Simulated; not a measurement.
# AlAg under strain

Method: DFT PBE, scalar-relativistic, plane waves, PAW. Run with 420 eV cutoff, 18×18×10 k-mesh, Gaussian smearing of 0.10 eV, no spin polarisation.

Reference structure (relaxed):

```xyz
2
Lattice="2.9725 0.0000 0.0000 -1.4862 2.5743 0.0000 0.0000 0.0000 4.4258" Properties=species:S:1:pos:R:3 pbc="T T T"
Al    0.0000    0.0000    2.2129
Ag    1.4862    0.8581    0.0000
```

Deformation: all cell vectors scaled alike, the atoms relaxed, all within the symmetry that the strain leaves. Energies are extrapolated to zero smearing.

```
strain (%)  ΔE (meV/atom) a (Å) b (Å) c (Å)
      -3.0           44.5  2.883  2.883  4.293
      -2.0           18.9  2.913  2.913  4.337
      -1.0            4.5  2.943  2.943  4.382
      +0.0            0.0  2.973  2.973  4.426
      +1.0            4.2  3.002  3.002  4.470
      +2.0           15.9  3.032  3.032  4.514
      +3.0           34.2  3.062  3.062  4.559
```

(1) What stiffness (1/V) d²E/dε² at zero strain does a cubic fit over all points give?

## Answers

(1) A cubic fit gives (1/V) d²E/dε² = 828 GPa at zero strain (nine times the bulk modulus at fixed shape).

Time and hardware: 7 of the runs behind this (PBE single point; inputs of 2 atoms) took 9.4 to 14 s of wall time each (median 11 s), on one thread (processor not recorded). The program was a development build.
